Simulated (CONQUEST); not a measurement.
**GaP under changes of volume**

One of the cells (20.236 Å³/atom); the others are scaled copies at fixed shape and fractional positions:

```xyz
8
Lattice="3.8417 0.0000 0.0000 0.0000 6.3329 0.0000 0.0000 0.0000 6.6541" Properties=species:S:1:pos:R:3 pbc="T T T"
Ga    0.0000    0.0003    4.4360
Ga    1.9209    0.0003    1.1090
Ga    0.0000    3.1668    2.2180
Ga    1.9209    3.1668    5.5450
P     0.0000    2.3682    4.4360
P     1.9209    2.3682    1.1090
P     0.0000    5.5346    2.2180
P     1.9209    5.5346    5.5450
```

Measurements of this composition are mostly on another form, of space group No. 216.

| Quantity | Value |
| --- | --- |
| Program | CONQUEST 1.3 |
| Functional | PBEsol |
| Potentials or basis | PseudoDojo NC PBEsol, DZP, grid of 36 × 60 × 64 points |
| k mesh | 7 × 4 × 4 |
| Occupations | fermi-dirac, width 0.05 eV |
| Spin | no spin polarisation |

| volume (Å³/atom) | energy over the lowest point (meV/atom) | pressure (GPa) | gap on the mesh (eV) | largest force (eV/Å) |
| --- | --- | --- | --- | --- |
| 19.022 | ? | ? | ? | ? |
| 19.427 | 11.70 | 4.3 | 1.32 | 0.038 |
| 19.831 | 3.48 | 2.3 | 1.31 | 0.030 |
| 20.236 | 0.00 | 0.5 | 1.27 | 0.023 |
| 20.641 | 0.97 | -1.2 | 1.22 | 0.011 |
| 21.046 | 6.00 | -2.8 | 1.17 | 0.002 |
| 21.450 | 14.55 | -4.0 | 1.12 | 0.010 |

Task: What does the run at 19.022 Å³/atom give?

Result: Energy over the lowest point 25.29 meV/atom; pressure 6.5 GPa; gap on the mesh 1.28 eV; largest force 0.046 eV/Å.

Worked out: A Birch-Murnaghan fit of order 3 (a polynomial in V^(-2/3)) to the other rows has its minimum at 20.34 Å³/atom with B0 = V·E''(V) = 85 GPa and B' = 3.8 at fixed shape and positions, which overstates the stiffness. It gives 25.32 meV/atom at 19.022 Å³/atom, against the run's 25.29, and -dE/dV = 6.5 GPa, against 6.5. A parabola through the other rows of the gap, of slope -0.403 eV per unit of ln V there, extrapolates to 1.34 eV, against the run's 1.28.

Energies are extrapolated to zero smearing.

Caveats: an odd mesh through Γ misses points on the zone boundary, where band edges often lie; the basis of atomic orbitals isn't converged, which shifts pressures, moduli and gaps. Spin-orbit coupling on Ga is left out.

Cost: 7 timed runs behind this (PBEsol equation of state) took 1.7 to 2 min of wall time each (median 1.9 min), on one thread of AMD EPYC 7R43 (Zen 3). Launch command: `OMP_NUM_THREADS=1 Conquest`. The hosts were shared, so the times are rough.
